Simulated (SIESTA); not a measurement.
The system is ErNiGe.

```xyz
6
Lattice="5.0817 -2.0642 0.0000 5.0817 2.0642 0.0000 -4.5498 0.0000 5.0902" Properties=species:S:1:pos:R:3 pbc="T T T"
Er    1.8962    0.0000    4.1097
Er    3.7174    0.0000    0.9804
Ge   -1.0297    0.0000    3.0939
Ge    6.6432    0.0000    1.9963
Ni    4.9006    0.0000    3.9714
Ni    0.7129    0.0000    1.1188
```

The cell comes from a database or a generator and needn't be the stable form of this composition.

| Item | Value |
| --- | --- |
| Program | SIESTA 5.4.2 |
| Task | single point |
| Functional | PBEsol |
| Potentials or basis | PseudoDojo 0.4 standard with PseudoDojo 3+ lanthanides (4f in the core) (PBE and PBEsol files) |
| Basis | DZP (energy shift 0.003 Ry; two zetas on semicore shells) |
| Grid cutoff | 800 Ry |
| Energy shift | 0.003 Ry |
| k mesh | 7 × 7 × 5 |
| Occupations | fermi-dirac, width 0.05 eV |
| Spin | collinear spin, ferromagnetic start |
| Starting moments | [3.0, 3.0, 0.0, 0.0, 1.0, 1.0] μB |

On this cell: pressure -5.3 GPa; largest force 0.162 eV/Å; net moment 0.00 μB per cell; band gap on the k mesh none (metal or under the smearing width).

The same run follows on a disturbed copy (atoms moved at random, drawn with an rms of 0.05 Å):

```
Er Ge Ni
1.0
     5.08165   -2.06417    0.00000
     5.08165    2.06417    0.00000
    -4.54977    0.00000    5.09020
Er Ge Ni
2 2 2
Direct
  0.54400 0.53826 0.79569
  0.45672 0.44869 0.19065
  0.15389 0.19035 0.61283
  0.83644 0.83556 0.39903
  0.83455 0.82525 0.78010
  0.17527 0.16989 0.22913
```

Q: What changes?

A: The energy (extrapolated to zero smearing) moves by +16.6 meV/atom; pressure -4.8 GPa; largest force 0.985 eV/Å; net moment 0.00 μB per cell; band gap on the k mesh none (metal or under the smearing width).

Forces on the atoms (eV/Å):
```
Er   0.070  0.091  0.715
Er   0.021  0.221  0.006
Ge   0.115 -0.946 -0.249
Ge  -0.395 -0.082 -0.456
Ni   0.241  0.644  0.219
Ni  -0.052  0.073 -0.236
```

Stress tensor (GPa, compression positive):
```
-4.98  0.38 -0.42
 0.38 -4.26  0.22
-0.42  0.22 -5.22
```

Caveats: the magnetic or orbital state may not be the lowest; the potentials were made for another functional, which shifts forces and pressure; short orbitals over semicore shells can move pressures by several GPa; spin-orbit coupling is left out, which moves the levels of the heavy elements; the 4f electrons are frozen in the core as for a trivalent ion, so they carry no moment and show no levels; the basis of atomic orbitals isn't converged, which shifts pressures, moduli and gaps.

Of two timed runs behind this (PBEsol single point; inputs of 6 atoms), the shorter took 11 min of wall time and the longer 12 min, on one thread of Intel Xeon 6975P-C (Granite Rapids). Launch command of the longer: `siesta ErNiGe.fdf > ErNiGe.out 2>&1`. The hosts were shared, so the times are rough.
